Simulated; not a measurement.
# A point defect in AlGaP2

The calculation used DFT PBE, scalar-relativistic, plane waves, PAW. (420 eV cutoff, 3×3×3 k-mesh, Gaussian smearing of 0.01 eV, collinear spin in charge +1, -1 alone)

Host crystal, relaxed:

```cif
data_structure
_symmetry_space_group_name_H-M 'P 1'
_symmetry_Int_Tables_number 1
_cell_length_a 3.8961
_cell_length_b 3.8961
_cell_length_c 5.5020
_cell_angle_alpha 90.000
_cell_angle_beta 90.000
_cell_angle_gamma 90.000
_cell_volume 83.52
loop_
_atom_site_label
_atom_site_type_symbol
_atom_site_fract_x
_atom_site_fract_y
_atom_site_fract_z
_atom_site_occupancy
Al1 Al 0.50000 0.50000 0.50000 1
Ga1 Ga 0.00000 0.00000 0.00000 1
P1 P 0.00000 0.50000 0.25116 1
P2 P 0.50000 0.00000 0.74884 1
```

Supercell of 32 atoms, rows in host cell vectors: 0 2 1; 0 -2 1; 2 0 -1. Atoms relax at the host's cell, keeping the symmetry that the supercell leaves at the site. The cell is small, so energies carry finite-size errors of tenths of an eV. The host's Kohn–Sham gap is 1.63 eV. Atoms are taken from and returned to the elements' standard states. Charged cells are corrected for image charges with the computed static dielectric tensor (mean 11.6) and aligned with the host's potential at far atoms (alignment terms reach 0.14 eV; the program doubts the alignment in some charges, where it is up to 0.14 eV). No band-filling term is added, and the Fermi level counts from the host's valence band top.

Starting moments were lost in some runs.

The defect is a foreign atom on a Ga site at (0.000, 0.000, 0.000) of the host cell.

```json
{"charge": "+1", "E_f at the valence band top (eV)": "-0.29", "over the neutral state (eV)": "0.32", "moment (μB)": "0.00", "largest move (Å)": "0.14", "atoms near the site": "4 P at 2.53 Å"}
{"charge": "0", "E_f at the valence band top (eV)": "-0.60", "over the neutral state (eV)": "0.00", "moment (μB)": "0.00", "largest move (Å)": "0.13", "atoms near the site": "4 P at 2.52 Å"}
{"charge": "-1", "E_f at the valence band top (eV)": "1.21", "over the neutral state (eV)": "1.82", "moment (μB)": "0.18", "largest move (Å)": "0.14", "atoms near the site": "4 P at 2.52 Å"}
```

Among the charges computed the stable one is 0 at the valence band top and stays so across the gap. In charge +1, -1 the extra carrier would gain by moving to a band edge of the host, so it isn't bound in the gap. In charge +1, -1 the cell has partly filled bands: a level of the defect may be part filled, the carrier may sit in the host's bands, or levels may cross between the k points, so transitions that involve it are doubtful. Fractional moments come from partly filled bands of the small cell.

Task: Which element is it? Judge by the nearest distance in charge 0 and covalent radii.
A. F
B. C
C. Sc
D. Cs
E. Ba

Result: C. The nearest neighbour is P at 2.52 Å, and the summed covalent radii with P are 3.22 Å for Ba, 1.83 Å for C, 3.51 Å for Cs, 1.64 Å for F, 2.77 Å for Sc, so Sc fits best. Bonds can miss such sums by a tenth of an ångström or more.

Run times: 8 of the runs behind this took 1.9 s to 2 min of wall time each (median 27 s), on 1 to 4 threads of Arm Neoverse V1 or Intel Xeon Platinum 8259CL (Skylake/Cascade Lake), where recorded. For example: PBE single point, 26 s on 4 threads; PBE relaxation (3 runs), 55 s to 2 min each on 4 threads. Launch command of the longest: `dft run input.yaml --threads 4 --pin off --max-ram 10240MiB --backend cpu --events-out ev --progress --plain --runs-dir out`. This isn't a like-for-like benchmark. Some machines were shared, and the program was a development build.
